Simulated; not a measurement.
BeH2O2: which input changes reach the field gradients?

Cell: a structure deposited in the COD, taken as it stands.

Space group P2_12_12_1 (No. 19); a = 4.5336, b = 4.6255, c = 7.0384 Å.

| site | Wyckoff | site symmetry | x | y | z |
| --- | --- | --- | --- | --- | --- |
| Be | 4a | 1 | 0.0302 | 0.7077 | 0.6261 |
| H5 | 4a | 1 | 0.2670 | 0.0960 | 0.5983 |
| H9 | 4a | 1 | 0.3520 | 0.4340 | 0.7780 |
| O13 | 4a | 1 | 0.1930 | 0.1040 | 0.0413 |
| O17 | 4a | 1 | 0.1520 | 0.4240 | 0.7294 |

One atom of each set is listed.

Reference run. Method: Kohn–Sham DFT, PBE, plane waves and PAW, scalar-relativistic, 420 eV cutoff, Γ-centred 5×5×3 k-points, Fermi–Dirac smearing 0.02 eV.

It gives V_zz (10²¹ V/m²) O13 11.54 (η 0.47), H9 4.01 (η 0.05), among others. Each of these runs changes the input as listed (caps on SCF iterations aside):

A. scf.max_iter: not typed → 5
B. hamiltonian.xc: pbe → rpbe
C. basis.ecutwfc: not typed → 50 eV

(1) Which of these changes matter for the gradients?

Answers

(1) 

| run | O13 V_zz (η) | H9 V_zz (η) | largest change of a gradient tensor, all atoms | note |
| --- | --- | --- | --- | --- |
| A | – | – | – | not converged |
| B | 11.88 (0.48) | 4.01 (0.05) | 0.34 | converged |
| C | 1.64 (0.35) | 15.96 (0.01) | 11.95 | converged; cutoff below the recommended one |

Run C moves them most, on H9 (V_zz from 4.01 to 15.96); against its own size the tensor moves most on H5 among sites above 0.3 (by 10.25, V_zz from 2.50 to 12.75). Run A holds a cap of too few SCF iterations. Run C holds a cutoff far too low, so its numbers aren't properties of the crystal.

On the reference run: At this cell the principal stresses reach 5 GPa in size with PBE, which can matter for small gradients. The largest force is 1.8 eV/Å, so the atoms aren't at the calculated equilibrium and relaxing them would move these values.

Run times: 4 timed runs behind this (inputs of 20 atoms; 1 unconverged or failed) lasted 3 to 22 s of wall time each, on one thread of Arm Neoverse V1. Launch command: `dft run input.yaml --threads 1 --pin off --max-ram 2560MiB --backend cpu --events-out ev --progress --plain --runs-dir out`. The hosts were shared with other jobs. The program was a development build.
